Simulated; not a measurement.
The system is BaCoSO.

```
CELL_PARAMETERS angstrom
2.01771 -6.45690 0.00000
2.01771 6.45690 0.00000
0.00000 0.00000 6.17954
ATOMIC_POSITIONS crystal
Ba 0.38638 0.61362 0.75000
Ba 0.61362 0.38638 0.25000
Co 0.09436 0.90564 0.75000
Co 0.90564 0.09436 0.25000
S 0.69043 0.30957 0.75000
S 0.30957 0.69043 0.25000
O 0.00000 0.00000 0.00000
O 0.00000 0.00000 0.50000
```

The cell is a database's computed one.

Base run:

```yaml
Program: an electronic-structure code
Functional: PBEsol
Potentials_or_basis: built-in PAW
Cutoff: "420 eV (not typed: the program's choice for these potentials)"
k_mesh: 7 × 7 × 5
Occupations: fermi-dirac, width 0.05 eV
Spin: no spin polarisation
```

Its results: band gap on the k mesh none (metal or under the smearing width); pressure -11.3 GPa; largest force 1.414 eV/Å.

Question: The run is repeated on the same cell with these changes: spin from no spin polarisation to collinear spin, antiferromagnetic start. What comes out?

Answer: Band gap on the k mesh none (metal or under the smearing width); pressure -8.0 GPa; net moment 0.00 μB per cell; site moments Ba +0.00, -0.00; Co +2.01, -2.01; S +0.11, -0.11; O +0.00 μB; largest force 0.714 eV/Å.

Caveats: semilocal functionals often make such compounds metallic where correlation or magnetic order opens a gap, which also shifts bond lengths; the PAW data sets come from PBE, with cores solved anew for the run's functional, which leaves a small shift of forces and pressure; forces of over 1 eV/Å show positions far from the minimum, so gaps and moduli don't describe the material at rest (some runs).

Timing: of two timed runs behind this (PBEsol single point; inputs of 8 atoms), the shorter took 9.3 s of wall time and the longer 61 s, on 4 threads of Arm Neoverse V1. Launch command: `dft run input.yaml --threads 4 --pin off --max-ram 11264MiB --backend cpu --events-out ev --progress --plain --runs-dir out`. The hosts were shared with other jobs. The program was a development build.
